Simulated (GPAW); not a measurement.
Runs of GPAW 26.7.0 on MoP. The structure is hexagonal, space group P-6m2 (No. 187). Conventional cell: a = 3.223 Å, b = 3.223 Å, c = 3.191 Å, α = 90.00°, β = 90.00°, γ = 120.00°. Mo (site symmetry -6m2) is surrounded by 6 P at 2.45 Å. P (site symmetry -6m2) is surrounded by 6 Mo at 2.45 Å. 

```tsv
task	level	potentials or basis	spin	cell	k mesh	cutoff (eV)	eigensolver	maxiter	band path	band points	spin axis theta (degrees)	mesh quality	gap on the mesh (eV)	pressure (GPa)	relaxed volume (Å³/atom)
band structure	TPSS	GPAW PAW data sets (gpaw-data 1.2.1), pw	SOC, no magnetisation	as given	7 × 7 × 6	600	davidson	150	GMKGALHA,LM,KH	100	90	not flagged	-	(a)	-
band structure	LDA	the program's PAW data sets (release 1.2.1) made for this functional, pw	SOC, no magnetisation	as given	7 × 7 × 6	600	-	150	GMKGALHA,LM,KH	80	90	not flagged	-	-7.4	-
single point	LDA	the program's PAW data sets (release 1.2.1) made for this functional, pw	non-collinear, zero start, SOC	as given	4 × 4 × 4	600	-	150	-	-	-	coarse	none	-	-
single point	PBE0-1/3	GPAW PAW data sets (gpaw-data 1.2.1), pw	off	as given	4 × 4 × 4	450	-	60	-	-	-	coarse	none	-	-
relaxation of cell and atoms	PBE+D3	GPAW PAW data sets (gpaw-data 1.2.1), pw	off	relaxed	7 × 7 × 6	600	-	150	-	-	-	not flagged	none	0.0	14.25
relaxation of cell and atoms	PBEsol	PAW data sets generated in the run's folder for this functional, pw	off	relaxed	7 × 7 × 6	600	-	150	-	-	-	not flagged	none	0.0	14.15
relaxation of cell and atoms	PBEsol+D3(BJ)	PAW data sets generated in the run's folder for this functional, pw	off	relaxed	7 × 7 × 6	600	-	150	-	-	-	not flagged	none	-0.2	(b)
relaxation of cell and atoms	SOGGA	PAW data sets generated in the run's folder for this functional, pw	off	relaxed	7 × 7 × 6	600	-	150	-	-	-	not flagged	none	0.0	14.14
band structure	LDA	PAW data sets generated in the run's folder for this functional, pw	off	as given	7 × 7 × 6	600	-	150	GMKGALHA,LM,KH	60	-	not flagged	-	-7.4	-
```

Alike in all rows: smearing fermi-dirac 0.05 eV.

Task: Estimate the missing entries.

Result: (a) 1.1; (b) 13.77.

Caveats: some runs use coarse meshes; the real-space grid changes only in steps as the cell moves (some runs); this program's spin-orbit splittings come out too wide for heavy elements (some runs); spin-orbit coupling was added after a scalar SCF, so levels and gaps hold it while energy, forces, pressure and moments don't (some runs); the PAW data sets were made with another functional, which shifts forces and pressure a little (some runs); pairwise dispersion overbinds metals, which lowers pressure and volume (some runs); exact exchange converges slowly with the k mesh, and this mesh is small (some runs).

A k mesh can miss the band edges, and rows without SOC leave out spin-orbit coupling on Mo.

A gap of «none» marks a metal or a gap under the smearing width.

Run times: 9 timed runs behind this (inputs of 2 atoms) took 14 s to 7.6 min of wall time each (median 48 s), on 1 to 4 threads or MPI ranks of various Arm Neoverse and Intel Xeon processors. Of these: LDA band structure (2 runs), 14 to 18 s each on one thread; PBE+D3 cell relaxation, 30 s on one thread; PBEsol cell relaxation, 48 s on one thread; TPSS band structure, 49 s on one thread; LDA single point with spin-orbit coupling, 83 s on 4 MPI ranks; PBE0-1/3 single point, 7.6 min on 4 MPI ranks. Each time covers all that its run computed. The hosts were shared, so the times are rough.
